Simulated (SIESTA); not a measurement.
Crystal: CuO (Tenorite).

```xyz
4
Lattice="2.3447 -1.7134 0.0000 2.3447 1.7134 0.0000 -0.8606 0.0000 5.0594" Properties=species:S:1:pos:R:3 pbc="T T T"
Cu    0.7420   -0.8457    2.5297
Cu    1.1723    0.8457    0.0000
O     1.6421    0.2841    3.8133
O     2.0724   -0.2841    1.2836
```

Base run:

| Quantity | Value |
| --- | --- |
| Program | SIESTA 5.4.2 |
| Functional | BLYP |
| Potentials or basis | PseudoDojo 0.4 standard (PBE files) |
| Basis | DZP (energy shift 0.003 Ry; two zetas on semicore shells) |
| Grid cutoff | 800 Ry |
| Energy shift | 0.003 Ry |
| k mesh | 10 × 10 × 5 |
| Occupations | fermi-dirac, width 0.05 eV |
| Spin | no spin polarisation |

Its results: band gap on the k mesh none (metal or under the smearing width); pressure 13.6 GPa; largest force 0.859 eV/Å.

Task: The run is repeated on the same cell with these changes: functional from BLYP to vdW-DF-cx. What comes out?

Result: Band gap on the k mesh none (metal or under the smearing width); pressure 0.9 GPa; largest force 0.812 eV/Å.

Caveats: short orbitals over semicore shells can move pressures by several GPa; the potentials were made for another functional, which shifts forces and pressure; the basis of atomic orbitals isn't converged, which shifts pressures, moduli and gaps; the run has no spin polarisation; semilocal functionals often make such compounds metallic where correlation or magnetic order opens a gap, which also shifts bond lengths.

Wall times with 4 atoms in the input: BLYP band structure, 2.9 min; vdW-DF-cx band structure, 4.3 min. They ran on one thread of Intel Xeon at 2.5 GHz (Skylake/Cascade Lake). Launch command: `siesta < CuO.fdf > CuO.out 2>&1`. Each time covers all that its run computed. The hosts were shared with other jobs, which can slow a run.
